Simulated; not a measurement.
Debugging a calculation of CoSn2

The input below was meant for crystalline CoSn2, with PBE, plane waves and PAW.

```yaml
crystal:
  lattice:
    - [-3.1825, 3.1825, 2.7285]
    - [3.1825, -3.1825, 2.7285]
    - [3.1825, 3.1825, -2.7285]
  atoms:
    - { symbol: Co, position: [0.0, 0.0, 1.3642] }
    - { symbol: Co, position: [0.0, 0.0, 4.0928] }
    - { symbol: Sn, position: [1.0057, 4.1882, 0.0] }
    - { symbol: Sn, position: [2.1768, 1.0057, 0.0] }
    - { symbol: Sn, position: [2.1768, -1.0057, 2.7285] }
    - { symbol: Sn, position: [1.0057, 2.1768, 2.7285] }
basis:
  ecutwfc: 420
kpoints:
  mp_grid: { grid: [6, 6, 6] }
hamiltonian:
  xc: pbe
scf:
  occupations: { method: gaussian, width: 0.1 }
  max_iter: 73
output:
  forces: true
  stress: true
  eigenvalues: true
```

Command:

```bash
dft run input.yaml --threads 1 --pin off --max-ram 2560MiB --backend cpu --events-out ev --progress --plain --runs-dir out
```

Output, shortened (HF is the Harris–Foulkes energy, dr2 the density residual in eV):

```text
Pseudopotential: Co, paw, valence charge 17, recommended cutoff 420 eV (normal)
Pseudopotential: Sn, paw, valence charge 14, recommended cutoff 420 eV (normal)
Crystal: 6 atoms, lattice volume = 110.540 Å³
Basis set: ecut = 420 eV, 2169 PW (Γ), exchange–correlation on 72×72×72 points (8 copies of the dense FFT grid, shifted against one another)
Bands: 54, of which v1, the nominal top of the filled ones, is band 45 counted from 1 (44 counted from 0)
Symmetry: 1 space group operations
Space group: P1 (ITA 1), of the structure as read, at distance tolerance 4.8e-5 Å
k-points: 112 of 216 (time reversal used)
Initial density: superposition of atomic densities, corrected by the library's trained network
SCF iter   1: HF=-40733.573533 eV  Δρ=3.18e0  dr2=1.47e4
SCF iter   2: HF=-35312.971736 eV  Δρ=1.43e0  dr2=2.28e3
SCF iter   3: HF=-34271.111634 eV  Δρ=1.14e0  dr2=1.09e3
SCF iter   4: HF=-34169.957755 eV  Δρ=7.84e-1  dr2=5.76e2
   ...
SCF iter  15: HF=-33991.137298 eV  Δρ=3.25e-5  dr2=1.06e-6
SCF iter  16: HF=-33991.137298 eV  Δρ=1.47e-5  dr2=2.57e-7
SCF iter  17: F=-33991.137298 eV  HF=-33991.137298 eV  Δρ=8.56e-6  dr2=6.88e-8
SCF 1 converged in 17 iterations: F = -33991.137298 eV  dr2 = 6.88e-8
SCF converged after 17 iterations
Free energy (F): -33991.137298 eV
E sigma→0 (E₀):  -33991.130785 eV
Entropy (-TS):   -0.013026 eV (-2.171 meV/atom)
Fermi energy:    14.675294 eV
--- Forces (eV/Å), atoms counted from 1 ---
  atom   1  Co    12.59359687    13.47857365   -20.80991926
  atom   2  Co   247.70717564   127.27708920  -531.54983761
  atom   3  Sn   291.02360511  -210.75846775   130.35003824
  atom   4  Sn  -300.37312378   303.62627316   215.02240220
  atom   5  Sn  -208.35899937   -32.91737259   100.49476516
  atom   6  Sn   -42.59165264  -200.70573972   106.49332995
--- Stress (GPa, compression-positive) ---
     1158.085952     -91.199801    -622.810716
      -91.199806    1005.747354    -502.277731
     -622.810703    -502.277716     882.369963
  P = ⅓ Tr σ = 1015.4011 GPa (10154.011 kbar)
```

Question: What is the cause?
A. One k-point for a metal
B. Cartesian positions typed as fractional ones
C. An atom left out of the cell, with fixed occupations
D. Spin-orbit coupling without non-collinear spin
E. No spin polarisation on a magnet

Answer: B. The positions, taken modulo the cell, no longer form the crystal. The cure is fractional positions.

Mended input, as a difference (which also takes the mesh and iteration limit of the reference run):

```diff
 crystal:
   atoms:
-    - { symbol: Co, position: [0.0, 0.0, 1.3642] }
-    - { symbol: Co, position: [0.0, 0.0, 4.0928] }
-    - { symbol: Sn, position: [1.0057, 4.1882, 0.0] }
-    - { symbol: Sn, position: [2.1768, 1.0057, 0.0] }
-    - { symbol: Sn, position: [2.1768, -1.0057, 2.7285] }
-    - { symbol: Sn, position: [1.0057, 2.1768, 2.7285] }
+    - { symbol: Co, position: [0.25, 0.25, 0.0] }
+    - { symbol: Co, position: [0.75, 0.75, 0.0] }
+    - { symbol: Sn, position: [0.658, 0.158, 0.816] }
+    - { symbol: Sn, position: [0.158, 0.342, 0.5] }
+    - { symbol: Sn, position: [0.342, 0.842, 0.184] }
+    - { symbol: Sn, position: [0.842, 0.658, 0.5] }
 kpoints:
-  mp_grid: { grid: [6, 6, 6] }
+  mp_grid: { grid: [8, 8, 8] }
 scf:
-  max_iter: 73
```

Result of the mended run: a largest force of 0.855 eV/Å, a pressure of 1.00 GPa. The faulty run's energy lay 59.69 eV per atom higher.

The mended run took 12 s on 1 thread of Intel(R) Xeon(R) 6975P-C (Granite Rapids), on a shared host, peak memory 0.56 GiB.